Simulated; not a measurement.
**Elastic constants of Cs$_{3}$Sb (Fm-3m), step by step**

```yaml
crystal:
  lattice:
    - [0.00000, 4.51509, 4.51509]
    - [4.51509, 0.00000, 4.51509]
    - [4.51509, 4.51509, 0.00000]
  atoms:
    - { symbol: Cs, position: [0.75000, 0.75000, 0.75000] }
    - { symbol: Cs, position: [0.25000, 0.25000, 0.25000] }
    - { symbol: Cs, position: [0.50000, 0.50000, 0.50000] }
    - { symbol: Sb, position: [0.00000, 0.00000, 0.00000] }
```

Conventional cell: a = 9.030 Å, b = 9.030 Å, c = 9.030 Å, α = 90.00°, β = 90.00°, γ = 90.00°. Cs (atom 1) is surrounded by 4 Cs at 3.91 Å and 4 Sb at 3.91 Å. Cs (atom 3) has 8 Cs at 3.91 Å as nearest neighbours. Sb (atom 4) has 8 Cs at 3.91 Å as nearest neighbours.

Level of theory, where no other is named: PBEsol, all-electron LAPW, scalar-relativistic. k mesh 4×4×4, strains of ±0.008, fixed occupations, basis error target 1 meV/atom. The cell was relaxed by PAW under this functional, which moved its volume by -7 % from the database entry's. The structure is one entry of a database and needn't be the stable phase.

The cell is cubic and carries a residual pressure of 0.00 GPa at this level. Each strain component that symmetry leaves independent is applied at ±0.008, the ions relax wherever a strain frees them, and the stress (tension positive, GPa) is read. Shears are engineering strains, γ = 2ε.

| strain | size | σxx | σyy | σzz | σyz | σxz | σxy |
| --- | --- | --- | --- | --- | --- | --- | --- |
| xx | -0.008 | -0.1106 | -0.0845 | -0.0845 | 0.0000 | 0.0000 | 0.0000 |
| xx | +0.008 | 0.1125 | 0.0881 | 0.0881 | 0.0000 | 0.0000 | 0.0000 |
| yz | -0.008 | 0.0023 | 0.0026 | 0.0026 | -0.0925 | 0.0000 | 0.0000 |
| yz | +0.008 | 0.0023 | 0.0026 | 0.0026 | 0.0925 | 0.0000 | 0.0000 |

A central difference gives one constant, for example C11 ≈ (0.1125 − (-0.1106))/(0.016) = 13.9 GPa; the program then imposes the crystal's symmetry on the whole matrix.

Task: What are the independent elastic constants?

Result: C11 = 13.9, C12 = 10.8, C44 = 11.6 GPa.

Task: Do they meet the Born conditions?

Result: C11 − C12 = 3.2, C11 + 2C12 = 35.5 and C44 = 11.6 GPa must all be positive, so the crystal is elastically stable; that says nothing yet of its phonons.

Task: What moduli does a random aggregate of grains have?

Result: B = (C11 + 2C12)/3 = 11.8 GPa. G_V = (C11 − C12 + 3C44)/5 = 7.6 and G_R = 5(C11 − C12)C44/(4C44 + 3(C11 − C12)) = 3.3, so G_H = 5.4 GPa. Then E = 9BG/(3B + G) = 14.1 GPa, ν = (3B − 2G)/(6B + 2G) = 0.301 and B/G = 2.18, on the ductile side of Pugh's 1.75 (a rule of thumb, made for metals; it doesn't predict ductility here).

Task: With the density of 4.695 g/cm³, how fast does sound travel, and what Debye temperature follows?

Result: 

| direction | slow (m/s) | middle (m/s) | fast (m/s) |
| --- | --- | --- | --- |
| [100] | 1570 | 1570 | 1724 |
| [110] | 580 | 1570 | 2258 |
| [111] | 1023 | 1023 | 2410 |

The mean of v⁻³ over directions and branches gives v_m = 1115 m/s and θ_D = (ħ/k_B) v_m (6π²n)^(1/3) = 93 K, n being atoms per volume. Young's modulus spans 5 to 26 GPa over directions, and the universal anisotropy index is 6.54.

Task: How far do the constants move if PAW replaces LAPW in the same cell?

Result: 

```json
{"constant": "C11", "LAPW (GPa)": "13.9", "PAW (GPa)": "13.9", "difference": "0.0"}
{"constant": "C12", "LAPW (GPa)": "10.8", "PAW (GPa)": "10.8", "difference": "0.0"}
{"constant": "C44", "LAPW (GPa)": "11.6", "PAW (GPa)": "11.5", "difference": "-0.1"}
```

Task: How do the constants change if the ions are clamped to the homogeneous strain?

Result: None moves by more than 0.3 GPa.

Known limits: the frozen-core PAW files of the compared runs were fitted under PBE, their cores solved anew for this functional.

Timing: 3 timed runs behind this (PBEsol elastic-constant; inputs of 4 atoms) took 8.5 to 29 s of wall time each, on 2 threads of AMD EPYC 9R45 (Zen 5). Launch command: `dft run input.yaml --threads 2 --pin off --max-ram 5120MiB --backend cpu --events-out ev --progress --plain --runs-dir out`. The hosts were shared, and the program was a development build.
